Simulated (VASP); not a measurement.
## CdHg2: single point with RPBE

CdHg2:

```xyz
3
Lattice="-2.0529 2.0529 4.4922 2.0529 -2.0529 4.4922 2.0529 2.0529 -4.4922" Properties=species:S:1:pos:R:3 pbc="T T T"
Hg    0.0000    0.0000    5.9901
Hg    0.0000    0.0000    2.9943
Cd    0.0000    0.0000    0.0000
```

The cell comes from a database or a generator and needn't be the stable form of this composition.

- Program: VASP 6.6.1
- Task: single point
- Functional: RPBE
- Potentials or basis: VASP PAW PBE potentials, release 64 (Hg_sv_GW, Cd_GW)
- Cutoff: 550 eV
- k mesh: 9 × 9 × 9
- Occupations: gaussian, width 0.05 eV
- Spin: no spin polarisation
- Further INCAR settings: ALGO = Normal; EDIFF = 1e-06; NBANDS = 33

The pressure is 2.0 GPa and the largest force is 0.005 eV/Å. The band gap on the k mesh is none (metal or under the smearing width).

Forces on the atoms (eV/Å):
```
Hg   0.000  0.000 -0.005
Hg   0.000  0.000  0.005
Cd   0.000  0.000  0.000
```

Stress tensor (GPa, compression positive):
```
1.91 0.00 0.00
0.00 1.91 0.00
0.00 0.00 2.19
```

Levels at points of the mesh, in eV from the Fermi level:
```tsv
k point	band 22	band 23	band 24	band 25	band 26	band 27	band 28	band 29	band 30	band 31
(0.00, 0.00, 0.00)	-6.77	-6.55	-6.28	0.34	1.04	3.26	3.43	4.41	4.41	4.61
```

It took 3 min on 1 thread of Intel(R) Xeon(R) Platinum 8559C (Emerald Rapids), with other jobs on the host, peak memory 0.42 GiB.

Caveat: the PAW data sets were made with another functional, which shifts forces and pressure a little. Spin-orbit coupling is left out, which matters for the levels of Hg.
